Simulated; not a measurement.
# AlAs under changes of volume

One of the cells (22.675 Å³/atom); the others are scaled copies at fixed shape and fractional positions:

```
As Al
1.0
     0.00000    2.83040    2.83040
     2.83040    0.00000    2.83040
     2.83040    2.83040    0.00000
As Al
1 1
Direct
  0.75000 0.75000 0.75000
  0.00000 0.00000 0.00000
```

```yaml
Program: an electronic-structure code
Functional: LDA
Potentials_or_basis: built-in PAW
Cutoff: "420 eV (not typed: the program's choice for these potentials)"
k_mesh: 8 × 8 × 8
Occupations: fermi-dirac, width 0.05 eV
Spin: no spin polarisation
```

| volume (Å³/atom) | energy over the lowest point (meV/atom) | pressure (GPa) | gap on the mesh (eV) |
| --- | --- | --- | --- |
| 21.314 | 10.96 | 3.7 | 1.24 |
| 21.768 | ? | ? | ? |
| 22.221 | 0.00 | 0.3 | 1.32 |
| 22.675 | 1.41 | -1.2 | 1.35 |
| 23.128 | 6.81 | -2.6 | 1.38 |
| 23.582 | 15.78 | -3.8 | 1.41 |
| 24.035 | 27.97 | -4.8 | 1.40 |

Task: What does the run at 21.768 Å³/atom give?

Result: Energy over the lowest point 3.01 meV/atom; pressure 1.9 GPa; gap on the mesh 1.28 eV.

Worked out: A Birch-Murnaghan fit of order 3 (a polynomial in V^(-2/3)) to the other rows has its minimum at 22.30 Å³/atom with B0 = V·E''(V) = 75 GPa and B' = 4.2. It gives 3.01 meV/atom at 21.768 Å³/atom, against the run's 3.01, and -dE/dV = 1.9 GPa, against 1.9. A parabola through the other rows of the gap, of slope 2.05 eV per unit of ln V there, gives 1.28 eV, against the run's 1.28.

Energies are extrapolated to zero smearing.

Caveats: the PAW data sets come from PBE, with cores solved anew for the run's functional, which leaves a small shift of forces and pressure.

A mesh can miss the band edges. Spin-orbit coupling on As is left out.

Timing: 7 timed runs behind this (LDA single point; inputs of 2 atoms) took 0.45 to 0.63 s of wall time each (median 0.45 s), on 2 threads of Intel Xeon Platinum 8581C (Emerald Rapids). Launch command: `dft run input.yaml --threads 2 --pin off --max-ram 5120MiB --backend cpu --events-out ev --progress --plain --runs-dir out`. The hosts were shared with other jobs. The program was a development build.
